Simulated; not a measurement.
**CaSn3: sound and stiffness along [100], [110] and [111]**

These are results of an electronic-structure code, DFT PBEsol, scalar-relativistic, plane waves, PAW, not measurements. Settings: 420 eV plane-wave cutoff, Γ-centred 10×10×10 mesh, Fermi-Dirac smearing of 0.15 eV. No spin polarisation.

Relaxed structure:
```xyz
4
Lattice="4.6906 0.0000 0.0000 0.0000 4.6906 0.0000 0.0000 0.0000 4.6906" Properties=species:S:1:pos:R:3 pbc="T T T"
Ca    0.0000    0.0000    0.0000
Sn    0.0000    2.3453    2.3453
Sn    2.3453    0.0000    2.3453
Sn    2.3453    2.3453    0.0000
```

In a metal, frequencies and elastic constants depend on the k mesh and the smearing, soft modes and shear constants most.

With ions relaxed, on the cubic axes: C11 = 73.7, C12 = 38.4, C44 = 27.3 GPa. The density is 6.375 g/cm³.

Task: Is the crystal stable against strain, and how anisotropic is it?

Result: Born's conditions hold: C11 + 2C12 = 150.4, C11 − C12 = 35.4 and C44 = 27.3 GPa are all positive. B = (C11 + 2C12)/3 = 50.1 GPa. The two shear moduli are C44 and C′ = (C11 − C12)/2 = 17.7 GPa, so Zener's ratio is A = C44/C′ = 1.54: the tetragonal shear C′ is the soft one, as in many fcc and bcc metals and zincblende crystals. The Cauchy pressure C12 − C44 is 11.1 GPa; it would vanish for pair forces between atoms on inversion centres at zero pressure, and a positive value is usual with metallic or many-body binding, and where atoms off inversion centres relax under shear, which lowers C44.

Task: Give the sound speeds along the three symmetry directions.

Result: The Christoffel equation gives ρv² for each branch:
```csv
direction,branch,ρv²,GPa,v (m/s)
[100],L,C11,73.7,3400
[100],T (×2),C44,27.3,2069
[110],L,(C11 + C12 + 2C44)/2,83.3,3615
[110],"T, u ∥ [001]",C44,27.3,2069
[110],"T, u ∥ [1-10]",(C11 − C12)/2,17.7,1665
[111],L,(C11 + 2C12 + 4C44)/3,86.5,3684
[111],T (×2),(C11 − C12 + C44)/3,20.9,1810
```

Task: How does Young's modulus depend on direction?

Result: Inverting gives S11 = 21.075, S12 = -7.213, S44 = 36.657 TPa⁻¹. Along a unit vector (l, m, n), 1/E = S11 − 2(S11 − S12 − S44/2)(l²m² + m²n² + n²l²), where the last bracket is 0, 1/4 and 1/3 for [100], [110] and [111]: E = 47, 62 and 69 GPa. With A > 1 the body diagonal is stiffest. For a film on (001), the biaxial modulus is C11 + C12 − 2C12²/C11 = 72 GPa and the normal strain is −2C12/C11 = -1.04 times the in-plane one.

Cost: 2 runs of about 6.6 core-minutes in all, on Intel Xeon Platinum 8375C (Ice Lake) (shared hosts).